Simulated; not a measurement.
**What DFT gives for Ag3Sn**

```
CELL_PARAMETERS angstrom
5.99326 0.00000 0.00000
0.00000 4.80044 0.00000
0.00000 0.00000 5.20625
ATOMIC_POSITIONS crystal
Ag 0.00000 0.25000 0.66310
Ag 0.50000 0.25000 0.66310
Ag 0.50000 0.75000 0.33690
Ag 0.00000 0.75000 0.33690
Ag 0.25000 0.75000 0.82770
Ag 0.75000 0.25000 0.17230
Sn 0.25000 0.25000 0.16870
Sn 0.75000 0.75000 0.83130
```

Method: r2SCAN, no spin polarisation; PAW, plane waves to 500 eV, 6×7×7 Γ-centred mesh, fermi-dirac occupations (width 0.0244 eV), atoms fixed.

(1) What happens at the Fermi level?

(2) Describe some of the short contacts.

(3) Is the cell too large or too small?

(4) Which element gives electrons and which takes them?

Origin: a database entry at a rescaled volume.

Results:

(1) It is a metal, with about 2.1 states/eV a cell as the mean within 0.25 eV of the Fermi level, mostly Sn p (53 %), Ag s (16 %) and Ag d (14 %).

(2) Ag–Ag at 2.94 Å: least valence density 0.20 e/Å³ and ELF 0.15 there. Ag–Sn at 2.96 Å: least valence density 0.22 e/Å³ and ELF 0.28 there. Both are smooth PAW fields, read partly inside the augmentation spheres.

(3) The pressure is 0.5 GPa (compression positive), so with the atoms held at these fractions the cell is close to zero pressure.

(4) Bader charges in e: Ag -0.08, Sn +0.25. In the mean Sn gives up most and Ag takes most.

Cost: the run behind this (8 atoms in its input) took 4.1 min of wall time on one thread (processor not recorded). The program was a development build.
